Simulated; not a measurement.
# TiS2: the effect of functional

Crystal: TiS2.

```
CELL_PARAMETERS angstrom
3.47892 0.00000 0.00000
-1.73946 3.01283 0.00000
0.00000 0.00000 5.80670
ATOMIC_POSITIONS crystal
Ti 0.00000 0.00000 0.00000
S 0.66667 0.33333 0.75000
S 0.33333 0.66667 0.25000
```

The cell isn't the ideal one: volume scaled by 1.06.

Alike in all runs:

* Program: an electronic-structure code
* Task: single point
* Potentials or basis: built-in PAW
* k mesh: 9 × 9 × 5
* Occupations: fermi-dirac, width 0.05 eV
* Spin: no spin polarisation

```tsv
functional	cutoff	gap on the mesh (eV)	pressure (GPa)	largest force (eV/Å)
LDA	420 eV (not typed: the program's choice for these potentials)	none	-10.7	1.00
PBEsol	420 eV (not typed: the program's choice for these potentials)	none	-8.2	0.86
r2SCAN	500 eV (not typed: the program's choice for these potentials)	?	?	?
```

Question: What does the run with functional r2SCAN give?

Answer: gap on the mesh 0.22 eV; pressure -5.5 GPa; largest force 0.91 eV/Å.

Caveats: the PAW data sets come from PBE, with cores solved anew for the run's functional, which leaves a small shift of forces and pressure; this functional lacks dispersion, which binds the layers, so the pressure and a relaxed spacing across them are unreliable (some runs); odd divisions of the mesh miss points on the zone boundary, where band edges often lie, so the gap on the mesh can be too wide (some runs).

A k mesh can miss the band edges.

A gap of «none» marks a metal or a gap under the smearing width.

Wall times with 3 atoms in the input: PBEsol single point, 0.55 s; LDA single point, 0.69 s; r2SCAN single point, 1.4 s. They ran on 2 threads of AMD EPYC 9R45 (Zen 5). Launch command: `dft run input.yaml --threads 2 --pin off --max-ram 5632MiB --backend cpu --events-out ev --progress --plain --runs-dir out`. Each time covers all that its run computed. The hosts were shared with other jobs. The program was a development build.
